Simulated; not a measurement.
## How much do the gradients of Ba₄NaBi₃O₁₂ depend on the method?

Cell: a Materials Project structure (computed, not necessarily an observed phase), atoms as given.

Space group Im-3m (No. 229); a = 8.6993 Å.

| site | Wyckoff | site symmetry | x | y | z |
| --- | --- | --- | --- | --- | --- |
| Na | 2a | m-3m | 0.0000 | 0.0000 | 0.0000 |
| Ba | 8c | .-3m | 0.2500 | 0.7500 | 0.2500 |
| Bi | 6b | 4/mm.m | 0.0000 | 0.5000 | 0.0000 |
| O9 | 12e | 4m.m | 0.0000 | 0.0000 | 0.7349 |
| O10 | 12d | -4m.2 | 0.5000 | 0.2500 | 0.0000 |

One atom of each set is listed; the run and its k-mesh use a cell of 20 atoms with edges of 7.53, 7.53, 7.53 Å.

First run. The numbers come from a DFT calculation (PBE, plane waves and PAW, scalar-relativistic, 420 eV cutoff, Γ-centred 4×4×4 k-points, Fermi–Dirac smearing 0.02 eV).

```json
{"site": "Ba", "V_zz (10²¹ V/m²)": "-1.09", "η": "0.00"}
{"site": "Bi", "V_zz (10²¹ V/m²)": "-42.0", "η": "0.00"}
{"site": "O9", "V_zz (10²¹ V/m²)": "14.47", "η": "0.00"}
{"site": "O10", "V_zz (10²¹ V/m²)": "12.04", "η": "0.00"}
```

Second run. The same atoms and settings, except that spin–orbit coupling is included (fully relativistic PAW files).

Question: Given the first result, estimate the second.

Answer: 

```csv
site,V_zz,η,change of V_zz
Ba,-1.01,0.00,+0.08
Bi,-40.7,0.00,+1.22
O9,14.71,0.00,+0.24
O10,12.40,0.00,+0.36
```

The largest change of V_zz is on Bi, from -42.0 to -40.7. In per cent, |V_zz| changes by -7 on Ba, -3 on Bi, +2 to +3 on O (all sites that start above 0.5). Sites without a gradient aren't listed.

The largest force is 0.3 eV/Å, so the atoms aren't at the calculated equilibrium and relaxing them would move these values.
For the first run: With a gap of 0.3 eV on this mesh, the gradients can still move by some per cent as the k-mesh gets denser.
For the second run: With a gap of 0.4 eV on this mesh, the gradients can still move by some per cent as the k-mesh gets denser.

Of two timed runs behind this (inputs of 20 atoms), the shorter took 41 s of wall time and the longer 4.6 min, on one thread of Intel Xeon Platinum 8175M (Skylake/Cascade Lake). Launch command: `dft run input.yaml --threads 1 --pin off --max-ram 2560MiB --backend cpu --events-out ev --progress --plain --runs-dir out`. The hosts were shared, and the program was a development build.
